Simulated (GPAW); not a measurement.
Ti3Sn:

```
Sn Ti
1.0
     4.15693    0.00000    0.00000
     0.00000    4.15693    0.00000
     0.00000    0.00000    4.15693
Sn Ti
1 3
Direct
  0.00000 0.00000 0.00000
  0.00000 0.50000 0.50000
  0.50000 0.00000 0.50000
  0.50000 0.50000 0.00000
```

Measurements of this composition are mostly on another form, of space group No. 194.

- Program: GPAW 26.7.0
- Task: relaxation of cell and atoms
- Functional: PBEsol
- Dispersion: D3
- Potentials or basis: PAW data sets generated in the run's folder for this functional
- Cutoff: 600 eV
- Basis: pw
- k mesh: 7 × 7 × 7
- Occupations: fermi-dirac, width 0.05 eV
- Spin: no spin polarisation

At the start: pressure -7.9 GPa; volume 17.96 Å³/atom.

Where does the relaxation end?

Over 4 steps the energy falls by 25.9 meV/atom and the volume is 16.76 Å³/atom (-6.7 %); space group Pm-3m (No. 221, to 0.05 Å).

The path:
| step | energy change (eV) | largest force (eV/Å) | pressure (GPa) | volume (Å³) |
| --- | --- | --- | --- | --- |
| 1 | 0.0000 | 0.0000 | -7.86 | 71.83 |
| 2 | -0.0282 | 0.0000 | -6.92 | 71.16 |
| 3 | -0.1016 | 0.0000 | 0.56 | 66.75 |
| 4 | -0.1038 | 0.0000 | -0.03 | 67.05 |

Final structure:
```
Sn Ti
1.0
     4.06257    0.00000    0.00000
     0.00000    4.06257    0.00000
     0.00000    0.00000    4.06257
Sn Ti
1 3
Cartesian
  0.0000 0.0000 0.0000
  0.0000 2.0313 2.0313
  2.0313 0.0000 2.0313
  2.0313 2.0313 0.0000
```

Caveat: the real-space grid changes only in steps as the cell moves; pairwise dispersion overbinds metals, which lowers pressure and volume.

Time and hardware: the PBEsol+D3 cell relaxation behind this (4 atoms in its input) took 2.5 min of wall time on one thread of Arm Neoverse V1. The host was shared with other jobs, which can slow a run.
